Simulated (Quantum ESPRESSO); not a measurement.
**AgAu under changes of volume**

One of the cells (17.522 Å³/atom); the others are scaled copies at fixed shape and fractional positions:

```
CELL_PARAMETERS angstrom
2.93517 0.00000 0.00000
-1.46758 2.54193 0.00000
0.00000 0.00000 4.69691
ATOMIC_POSITIONS crystal
Au 0.66667 0.33333 0.00000
Ag 0.00000 0.00000 0.50000
```

The cell comes from a database or a generator and needn't be the stable form of this composition.

| Property | Result |
| --- | --- |
| Program | Quantum ESPRESSO 7.5 |
| Functional | PBEsol |
| Potentials or basis | GBRV 1.5 PBEsol |
| Cutoff | 762 eV |
| Density cutoff | 6095 eV |
| k mesh | 10 × 10 × 6 |
| Occupations | fermi-dirac, width 0.05 eV |
| Spin | no spin polarisation |

| volume (Å³/atom) | energy over the lowest point (meV/atom) | pressure (GPa) |
| --- | --- | --- |
| 16.470 | 3.97 | 3.2 |
| 16.821 | 0.00 | 0.0 |
| 17.171 | ? | ? |
| 17.522 | 10.75 | -5.2 |
| 17.872 | 23.89 | -7.3 |
| 18.223 | 41.36 | -9.2 |
| 18.573 | 62.57 | -10.7 |

Q: What does the run at 17.171 Å³/atom give?

A: Energy over the lowest point 2.56 meV/atom; pressure -2.8 GPa.

Worked out: A Birch-Murnaghan fit of order 3 (a polynomial in V^(-2/3)) to the other rows has its minimum at 16.85 Å³/atom with B0 = V·E''(V) = 141 GPa and B' = 5.5 at fixed shape and positions, which overstates the stiffness. It gives 2.53 meV/atom at 17.171 Å³/atom, against the run's 2.56, and -dE/dV = -2.5 GPa, against -2.8.

Energies are extrapolated to zero smearing.

Cost: 7 timed runs behind this (PBEsol single point; inputs of 2 atoms) took 16 to 20 s of wall time each (median 20 s), on 2 MPI ranks of Arm Neoverse V2. Launch command: `OMP_NUM_THREADS=1 mpirun -n 2 pw.x -nk 2 -in pw.in > pw.out`. The hosts were shared, so the times are rough.
